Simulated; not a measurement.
Crystal: CeCoSi.

```
Ce Co Si
1.0
     4.02433    0.00000    0.00000
     0.00000    4.02433    0.00000
     0.00000    0.00000    6.84343
Ce Co Si
2 2 2
Direct
  0.50000 0.00000 0.68323
  0.00000 0.50000 0.31677
  0.50000 0.50000 0.00000
  0.00000 0.00000 0.00000
  0.50000 0.00000 0.16937
  0.00000 0.50000 0.83063
```

The cell is a database's computed one.

Alike in all runs: program unnamed; functional PBE; potentials or basis built-in PAW; cutoff 420 eV (not typed: the program's choice for these potentials); k mesh 7 × 7 × 4; occupations fermi-dirac, width 0.05 eV.

Starts and where they ended:

```tsv
start	free energy over the lowest (meV/atom)	net moment (μB)	site or absolute moments (μB)	gap
collinear spin, ferrimagnetic start of up to 2 μB	0.0	0.79	Ce +0.72; Co -0.59; Si -0.00	none (metal or under the smearing width)
collinear spin, antiferromagnetic start of up to 2 μB	0.0	-0.79	Ce -0.72; Co +0.59; Si +0.00	none (metal or under the smearing width)
collinear spin, random start of up to 1.38 μB	1.0	2.48	Ce +0.61; Co +0.47; Si -0.01	none (metal or under the smearing width)
collinear spin, ferromagnetic start of up to 2 μB	0.0	0.79	Ce +0.72; Co -0.59; Si -0.00	none (metal or under the smearing width)
no spin polarisation	28.5	-	-	none (metal or under the smearing width)
```

Allowing spin polarisation gains 29 meV/atom. A still lower state may exist.

Caveats: without U or exact exchange the f levels are misplaced, which can close gaps and shift moments and volumes; the magnetic or orbital state may not be the lowest (some runs); spin-orbit coupling is left out, which moves the levels of the heavy elements (some runs); the starting moments weren't kept (some runs).

Time and hardware: 5 timed runs behind this (PBE single point; inputs of 6 atoms) needed 6.9 s to 2.6 min of wall time each (median 79 s), on 2 threads of Arm Neoverse V2. Launch command: `dft run input.yaml --threads 2 --pin off --max-ram 5632MiB --backend cpu --events-out ev --progress --plain --runs-dir out`. The hosts were shared, so the times are rough. The program was a development build.
